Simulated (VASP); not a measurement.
MgSe: relaxation of cell and atoms with PBE

The system is MgSe.

```
Mg Se
1.0
     0.00000    2.72550    2.72550
     2.72550    0.00000    2.72550
     2.72550    2.72550    0.00000
Mg Se
1 1
Direct
  0.00000 0.00000 0.00000
  0.50000 0.50000 0.50000
```

```yaml
Program: VASP 6.6.1
Task: relaxation of cell and atoms
Functional: PBE
Potentials_or_basis: VASP PAW PBE potentials, release 64 (Mg, Se)
Cutoff: 520 eV
k_mesh: 8 × 8 × 8
Occupations: gaussian, width 0.1 eV
Spin: no spin polarisation
Further_INCAR_settings: ALGO = Normal; EDIFF = 1e-06; IBRION = 2; EDIFFG = -0.01; NSW = 90; ISIF = 3
```

| Item | Value |
| --- | --- |
| Relaxed volume | 20.84 Å³/atom |
| Relaxed cell | a = 3.892 Å, b = 3.892 Å, c = 3.892 Å, α = 60.00°, β = 60.00°, γ = 60.00° |
| Space group after relaxing (to 0.05 Å) | Fm-3m (No. 225) |
| Energy gained by relaxing | 3.5 meV/atom |
| Ionic steps | 3 |
| Pressure after relaxing | 0.0 GPa |
| Band gap on the k mesh | 1.75 eV, indirect (least direct gap 2.41 eV) |

The path:
| step | energy change (eV) | largest force (eV/Å) | pressure (GPa) | volume (Å³) |
| --- | --- | --- | --- | --- |
| 1 | 0.0000 | 0.0000 | 1.91 | 40.49 |
| 2 | -0.0067 | 0.0000 | -0.34 | 41.92 |
| 3 | -0.0070 | 0.0000 | -0.01 | 41.69 |

Final structure:
```xyz
2
Lattice="0.0000 2.7521 2.7521 2.7521 0.0000 2.7521 2.7521 2.7521 0.0000" Properties=species:S:1:pos:R:3 pbc="T T T"
Mg    0.0000    0.0000    0.0000
Se    2.7521    2.7521    2.7521
```

Levels at points of the mesh, in eV from the valence-band top:
| k point | band 1 | band 2 | band 3 | band 4 | band 5 | band 6 | band 7 | band 8 |
| --- | --- | --- | --- | --- | --- | --- | --- | --- |
| (0.00, 0.00, 0.00) | -12.79 | 0.00 | 0.00 | 0.00 | 2.41 | 7.42 | 7.42 | 7.42 |
| (0.50, 0.00, 0.00) | -11.73 | -4.79 | -0.55 | -0.55 | 3.79 | 6.06 | 6.06 | 8.40 |
| (0.50, 0.50, 0.00) | -11.43 | -4.11 | -1.72 | -1.72 | 1.75 | 4.04 | 11.47 | 11.91 |

Run time: 24 s on 1 thread of Intel(R) Xeon(R) Platinum 8488C (Sapphire Rapids), on a shared host, peak memory 0.17 GiB.

A k mesh can miss the band edges. PBE usually gives volumes a little too large and moduli too small.
